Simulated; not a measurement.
# MoS2: equation of state with PBE

The system is MoS2.

```
CELL_PARAMETERS angstrom
1.58150 0.91308 6.12333
-1.58150 0.91308 6.12333
0.00000 -1.82616 6.12333
ATOMIC_POSITIONS crystal
Mo 0.00000 0.00000 0.00000
S 0.74840 0.74840 0.74840
S 0.58490 0.58490 0.58490
```

Measurements of this composition are mostly on another form, of space group No. 194.

| Property | Result |
| --- | --- |
| Program | unnamed code |
| Task | equation of state |
| Functional | PBE |
| Potentials or basis | all-electron LAPW, scalar-relativistic |
| Basis error allowed | 0.001 eV/atom |
| k mesh | 10 × 10 × 10 |
| Occupations | fermi-dirac, width 0.05 eV |
| Spin | no spin polarisation |

```yaml
Equilibrium_volume: "18.76 Å³/atom (rough: see the caveat)"
Bulk_modulus_at_fixed_shape_and_positions: 138 GPa (rough)
```

Energy against volume, from the lowest point:
| volume (Å³/atom) | energy (meV/atom) |
| --- | --- |
| 16.624 | 130.21 |
| 16.977 | 87.41 |
| 17.331 | 54.21 |
| 17.685 | 29.67 |
| 18.038 | 12.95 |
| 18.392 | 3.29 |
| 18.746 | 0.00 |

All runs of the series together: 10 min on 2 threads of Intel(R) Xeon(R) Processor @ 2.50GHz (Skylake/Cascade Lake) (shared host).

Caveat: the minimum lies near or beyond the end of the volumes run; the cell was scaled at fixed shape and fractional positions, which overstates the stiffness of a crystal with free parameters, most of all of layers and chains.
